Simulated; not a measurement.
Crystal: ZnSO4.

```
Zn S O
1.0
     0.00000    3.87280    3.87280
     3.87280    0.00000    3.87280
     3.87280    3.87280    0.00000
Zn S O
1 1 4
Direct
  0.75000 0.75000 0.75000
  0.00000 0.00000 0.00000
  0.32488 0.89171 0.89171
  0.89171 0.32488 0.89171
  0.89171 0.89171 0.89171
  0.89171 0.89171 0.32488
```

The cell comes from a database or a generator and needn't be the stable form of this composition.

* Program: an electronic-structure code
* Task: relaxation of cell and atoms
* Functional: PBEsol
* Potentials or basis: built-in PAW
* Cutoff: 420 eV (not typed: the program's choice for these potentials)
* k mesh: 6 × 6 × 6
* Occupations: fermi-dirac, width 0.05 eV
* Spin: no spin polarisation

At the start: volume 19.36 Å³/atom.

Q: How do energy, volume and symmetry change on relaxing?

A: It ends after 7 steps and the volume is 19.70 Å³/atom (+1.8 %); space group F-43m (No. 216, to 0.05 Å).

The path:
| step | energy change (eV) | largest force (eV/Å) | volume (Å³) |
| --- | --- | --- | --- |
| 1 | 0.0000 | 1.1868 | 116.17 |
| 2 | -0.0286 | 0.6381 | 117.07 |
| 3 | -0.0388 | 0.0347 | 118.10 |
| 4 | -0.0387 | 0.0017 | 118.16 |
| 5 | -0.0452 | 0.0024 | 118.16 |
| 6 | -0.0450 | 0.0065 | 118.23 |
| 7 | -0.0452 | 0.0065 | 118.23 |

Final structure:
```xyz
6
Lattice="0.0000 3.8955 3.8955 3.8955 0.0000 3.8955 3.8955 3.8955 0.0000" Properties=species:S:1:pos:R:3 pbc="T T T"
Zn    5.8433    5.8433    5.8433
S     0.0000    0.0000    0.0000
O     6.9412    4.7453    4.7453
O     4.7453    6.9412    4.7453
O     6.9412    6.9412    6.9412
O     4.7453    4.7453    6.9412
```

Caveat: the plane-wave basis is chosen anew once the cell has moved, so the energies of steps on either side of that aren't comparable; the pressure holds a Pulay correction of +0.5 GPa for the finite cutoff; the PAW data sets come from PBE, with cores solved anew for the run's functional, which leaves a small shift of forces and pressure.

Time and hardware: a run of the PBEsol cell relaxation behind this (6 atoms in its input) needed 22 s (wall time) on one thread of Intel Xeon at 2.3 GHz, with a peak memory of 0.4 GiB. Launch command: `dft run input.yaml --threads 1 --pin off --max-ram 3584MiB --backend cpu --events-out ev --progress --plain --runs-dir out`. The host was shared, and the program was a development build.
